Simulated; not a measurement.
Computed with DFT PBE, scalar-relativistic, plane waves, PAW. Cutoff 420 eV, Γ-centred meshes of about 0.25 Å⁻¹ or finer for metals and 0.3 Å⁻¹ for insulators (2π included), Gaussian smearing. No spin polarisation.

Temperature and zero-point effects are left out.

Compare these two cells of NbPS, each relaxed at this level.

A.

```
Nb P S
1.0
     4.60327   -1.69050    0.00000
     4.60327    1.69050    0.00000
    -3.37759    0.00000    6.43351
Nb P S
2 2 2
Direct
  0.85004 0.85004 0.79245
  0.14996 0.14996 0.20755
  0.60641 0.60641 0.91224
  0.39359 0.39359 0.08776
  0.15309 0.15309 0.56203
  0.84691 0.84691 0.43797
```

B.

```
Nb P S
1.0
    -1.73078    2.36436    5.99762
     1.73078   -2.36436    5.99762
     1.73078    2.36436   -5.99762
Nb P S
2 2 2
Direct
  0.12376 0.62376 0.50000
  0.87624 0.37624 0.50000
  0.73792 0.00000 0.73792
  0.26208 0.00000 0.26208
  0.28704 0.28704 0.00000
  0.71296 0.71296 0.00000
```

**Question.** Which form is favoured at zero pressure, and by what margin per atom?

**Answer.** B is lower, by 109 meV/atom. A has space group C2/m (No. 12), 16.7 Å³/atom and no gap on its mesh; B has space group Immm (No. 71), 16.4 Å³/atom and no gap. B holds P–P pairs (shortest 2.25 Å); in A the shortest P–P distance is 2.79 Å. In A, around Nb lie 3 S at 2.48–2.56 Å, 5 P at 2.61–2.76 Å and 1 Nb at 3.00 Å; P has 5 Nb at 2.61–2.76 Å and 3 P at 2.79–2.89 Å; around S lie 3 Nb at 2.48–2.56 Å and 1 S at 2.53 Å. In B, around Nb lie 4 S at 2.60–2.61 Å, 4 P at 2.60 Å and 1 Nb at 2.97 Å; P has 1 P at 2.25 Å, 1 P at 2.48 Å and 4 Nb at 2.60 Å; S has 4 Nb at 2.60–2.61 Å. Both come from trial cells of a structure search. B has the structure into which a cell as deposited in COD relaxes.

With atoms moved at random, B came back. A had no clear such test and can be a saddle point.

Wall times, where recorded: PBE cell relaxation (3 runs, 6 atoms), 2.8 to 6 min each on one thread; PBE phonon run, 14 min on 3 threads. They ran on Intel Xeon Platinum 8259CL (Skylake/Cascade Lake). Launch command of the longest: `dft run input.yaml --threads 3 --pin off --max-ram 7680MiB --backend cpu --events-out ev --progress --plain --runs-dir out`. The times give a sense of scale, and aren't a controlled comparison. The hosts were shared, so the times are rough. The program was a development build.
